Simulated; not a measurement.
# YS: what symmetry allows forces and stress to be

```
Y S
1.0
     0.00000    2.74365    2.74365
     2.74365    0.00000    2.74365
     2.74365    2.74365    0.00000
Y S
1 1
Direct
  0.54100 0.45900 0.54100
  0.00000 0.00000 0.00000
```

The calculation used an electronic-structure code, DFT PBEsol, scalar-relativistic, plane waves, PAW.

Plane waves to 420 eV, a k mesh through Γ of 12×12×12 on the computed 2-atom cell and Gaussian smearing (0.10 eV); no spin polarisation.

This distorted cell has space group I4mm, with 8 operations.

Q: Without a calculation: in which directions can each atom feel a force?

A: A force must be left unchanged by every operation that keeps its atom in place, so it lies in the space that those operations leave fixed. Atoms that the group maps onto each other feel forces of one size.
```tsv
atom	site symmetry	operations at the site	equivalent to atom	allowed force (Cartesian)
Y1	4mm	8	1	along (0.00, 1.00, 0.00)
S2	4mm	8	2	along (0.00, 1.00, 0.00)
```

That leaves 2 independent force components of 6, tied by 1 condition that the forces sum to zero, so 1 remains. A relaxation in this cell that keeps the symmetry moves the atoms in these directions alone.

Q: And the stress tensor?

A: It must be invariant under the point group, which leaves 2 independent components: yz, xz, xy vanish; xx = zz.

Q: Do the computed values obey this?

A: Yes. Forces (eV/Å):
```
Y1   0.000 -1.831  0.000
S2   0.000  1.831  0.000
```

Stress (GPa, compression positive, xx yy zz yz xz xy): -1.86 6.08 -1.86 0.00 0.00 0.00. The program imposes the same operations on density, forces and stress, so this confirms the analysis and is no independent test of the calculation.

Spin polarisation was left out, and a magnetic state may lie lower.

Time and hardware: the PBEsol single point behind this (2 atoms in its input) took 3.8 s on one thread (processor not recorded). The program was a development build.
